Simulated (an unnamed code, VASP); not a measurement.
Given: the input of a run of VASP 6.6.1 on Al2Ru.

File INCAR:

```
SYSTEM = Al2Ru
PREC = Accurate
ENCUT = 520
EDIFF = 1E-7
ISMEAR = -1
SIGMA = 0.05
LREAL = .FALSE.
LASPH = .TRUE.
NELM = 80
ALGO = Normal
ISIF = 2
LWAVE = .FALSE.
LCHARG = .FALSE.
GGA = PE
NBANDS = 17
```

The input KPOINTS:

```
regular mesh
0
G
  12 12 12
  0 0 0
```

The input POSCAR:

```
Al2Ru
1.0
   -1.5707558392      1.5707558392      4.2497653822
    1.5707558392     -1.5707558392      4.2497653822
    1.5707558392      1.5707558392     -4.2497653822
Ru Al
1 2
Direct
    0.0000000000      0.0000000000      0.0000000000
    0.3407978100      0.3407978100      0.0000000000
    0.6592021900      0.6592021900      0.0000000000
```

Potentials or basis: VASP PAW PBE potentials, release 64 (Ru_pv, Al).

Command:

```bash
$ cat potpaw_PBE.64/Ru_pv/POTCAR potpaw_PBE.64/Al/POTCAR > POTCAR
$ mpirun -np 1 vasp_std > vasp.out
```

**Question.** Set up the same calculation for the unnamed code. Potentials there: unnamed-code PAW.

**Answer.** As run (the cutoff follows the program's own potentials):

input.yaml

```yaml
crystal:
  lattice:
    - [-1.5707558392, 1.5707558392, 4.2497653822]
    - [1.5707558392, -1.5707558392, 4.2497653822]
    - [1.5707558392, 1.5707558392, -4.2497653822]
  atoms:
    - { symbol: Ru, position: [0.0, 0.0, 0.0] }
    - { symbol: Al, position: [0.34079781, 0.34079781, 0.0] }
    - { symbol: Al, position: [0.65920219, 0.65920219, 0.0] }
hamiltonian:
  xc: pbe
  pseudopotentials: { kind: paw }
kpoints:
  mp_grid: { grid: [12, 12, 12] }
scf:
  occupations: { method: fermi_dirac, width: 0.05 }
output:
  forces: true
  stress: true
  eigenvalues: true
```

Potentials or basis: unnamed-code PAW.

Launch:

```sh
$ dft run input.yaml --threads 2 --pin off --max-ram 5120MiB --backend cpu --events-out ev --progress --plain --runs-dir out
```

Both were run:

|  | VASP | unnamed code | unnamed code less VASP |
| --- | --- | --- | --- |
| gap on the k mesh at the Fermi level (eV) | none | none | - |
| pressure (GPa) | 0.4 | 0.4 | +0.06 |
| largest component of the traceless stress (GPa) | 0.69 | 0.68 | -0.011 |
| rms of the force components (eV/Å) | 0.004 | 0.005 | +0.0010 |

Atom by atom the forces differ by 0.001 eV/Å (rms over components). A gap of «none» marks a metal or a gap that the smearing closes. The two sets of potentials don't hold the same shells in valence.

Cost of the runs:

|  | VASP | unnamed code |
| --- | --- | --- |
| wall time | not given | 3.7 s |
| run on | 1 core | 2 threads |
| processor | Intel Xeon Platinum 8375C (Ice Lake) | Intel Xeon at 2.7 GHz |
| launch command | `mpirun -np 1 vasp_std > vasp.out` | `dft run input.yaml --threads 2 --pin off --max-ram 5120MiB --backend cpu --events-out ev --progress --plain --runs-dir out` |

Each time is that of a single run on a host shared with other jobs, which can slow it. A run may also have computed things that aren't shown. The unnamed code was a development build. These times show the scale of the cost.
